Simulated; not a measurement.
**What internal relaxation does to the elastic constants of Ta$_{2}$C**

Computed with DFT PBE, scalar-relativistic, plane waves, PAW. Cutoff 420 eV, 18×18×8 k-points (Γ-centred), Fermi-Dirac smearing of 0.15 eV. No spin polarisation.

The cell, relaxed at this level:
```xyz
3
Lattice="3.1229 0.0000 0.0000 -1.5614 2.7045 0.0000 0.0000 0.0000 4.9608" Properties=species:S:1:pos:R:3 pbc="T T T"
Ta    0.0000    1.8030    1.2533
Ta    1.5614    0.9015    3.7076
C     0.0000    0.0000    0.0000
```

In a metal, frequencies and elastic constants depend on the k mesh and the smearing, soft modes and shear constants most. Spin–orbit coupling is left out, which can shift energies with elements as heavy as these.

Clamped-ion constants (GPa, Voigt order; atoms follow the strain homogeneously):
```
481.0 168.5 159.7 -45.4   0.0   0.0
168.5 481.0 159.7  45.4   0.0   0.0
159.7 159.7 520.6   0.0   0.0   0.0
-45.4  45.4   0.0 171.6   0.0   0.0
  0.0   0.0   0.0   0.0 171.6 -45.4
  0.0   0.0   0.0   0.0 -45.4 156.2
```

What are the constants once the atoms relax in each strained cell?

Answers

```
467.5 155.1 140.6 -43.8   0.0   0.0
155.1 467.5 140.6  43.8   0.0   0.0
140.6 140.6 493.2   0.0   0.0   0.0
-43.9  43.9   0.0 124.7   0.0   0.0
  0.0   0.0   0.0   0.0 124.7 -43.9
  0.0   0.0   0.0   0.0 -43.8 156.2
```
The Voigt shear modulus goes from 166.2 to 147.2 GPa and the Voigt bulk modulus from 273.2 to 255.6 GPa. Relaxation subtracts ΛᵀK⁻¹Λ/V, with Λ the forces that a strain puts on the atoms and K the zone-centre force constants. At a stable cell this can only lower the diagonal constants, and it acts only for strains that share their symmetry with an optical mode; elsewhere, and where the coupling is weak, the constants hardly move.

Cost: 2 runs of about 9.7 core-minutes in all, on Intel Xeon Platinum 8488C (Sapphire Rapids), Arm Neoverse V2 (shared hosts).